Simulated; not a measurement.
## GaN: from supercell energies to defect levels (Co on the Ga site)

These are results of DFT PBE, scalar-relativistic, plane waves, PAW, not measurements. Run with 420 eV cutoff, 2×2×2 k-mesh, shifted by half a step, Gaussian smearing of 0.01 eV, collinear spin.

Host crystal, relaxed:

```yaml
crystal:
  lattice:
    - [3.21837, 0.00000, 0.00000]
    - [-1.60919, 2.78719, 0.00000]
    - [0.00000, 0.00000, 5.24317]
  atoms:
    - { symbol: Ga, position: [0.66667, 0.33333, 0.49913] }
    - { symbol: Ga, position: [0.33333, 0.66667, 0.99913] }
    - { symbol: N, position: [0.66667, 0.33333, 0.87587] }
    - { symbol: N, position: [0.33333, 0.66667, 0.37587] }
```

The Co on the Ga site was set at (0.667, 0.333, 0.499) of the host cell, in a supercell of 48 sites (564 Å³), relaxed at fixed cell in each charge q. The host's Kohn–Sham gap is 1.71 eV and its static dielectric constant 10.9 (mean). For each charge: the supercell's free energy over the neutral one with q electrons exchanged at the valence band top, F(q) − F(0) + qE_v; the image-charge term; and the term that aligns the potential far from the defect with the host's.

| q | F(q) − F(0) + qE_v (eV) | image charge (eV) | alignment (eV) |
| --- | --- | --- | --- |
| +1 | -0.535 | 0.227 | -0.057 |
| 0 | 0.000 | 0.000 | 0.000 |
| -1 | 0.980 | 0.227 | -0.034 |

Q: Add the terms and find the levels between neighbouring charges, ε(q/q′) = [A(q′) − A(q)]/(q − q′), with and without the two corrections.

A: A(q): -0.365 eV for +1, 0.000 eV for 0, 1.173 eV for -1.
```tsv
level	corrected (eV over E_v)	uncorrected (eV)
(+1/0)	0.36	0.54
(0/-1)	1.17	0.98
```

As a check, a point charge in a simple cubic cell of this volume has q²αe²/(2εL) = 0.227 q² eV (e² = 14.40 eV Å, α = 2.837, L = 8.26 Å); the shape of the real cell and the anisotropy of ε can change it somewhat. The term grows as q², so it pushes donor levels down and acceptor levels up.

Q: Which of these charges is lowest with the Fermi level at the valence band top, at mid-gap and at the conduction band bottom?

A: The line A(q) + qE_F that lies lowest gives the charge: +1 at E_F = 0.00 eV, 0 at E_F = 0.86 eV, -1 at E_F = 1.71 eV. Charges beyond those computed could lie lower near the band edges.

Q: The neutral defect forms at 3.00 eV with atoms taken from and returned to the elements. What are the formation energies at those three Fermi levels, and what share of sites would hold the defect at 1200 K with E_F at mid-gap, if the host still stood at that temperature?

A: E_f = E_f(0) + A(q) + qE_F = 2.64, 3.00, 2.46 eV. In the dilute limit the share is exp(−E_f/k_BT) = exp(−3.002/0.1034) = 2.5×10⁻¹³, leaving out degeneracy and vibrational entropy. Both elements stand at their elemental potentials, a limit that the host or competing compounds often put out of reach. The small cell and the narrow Kohn–Sham gap leave errors of tenths of an eV or more, which change the share by orders of magnitude.

Run times: 7 of the runs behind this (inputs of 2 to 48 atoms) needed 4 s to 5 min of wall time each (median 45 s), on 1 to 4 threads of Arm Neoverse V1 (where recorded). Of these: PBE single point, 13 s on 4 threads; PBE relaxation (3 runs), 2.9 to 5 min each on 4 threads. Launch command of the longest: `dft run input.yaml --threads 4 --pin off --max-ram 6144MiB --backend cpu --events-out ev --progress --plain --runs-dir out`. The times give a sense of scale, and aren't a controlled comparison. Some machines were shared, and the program was a development build.
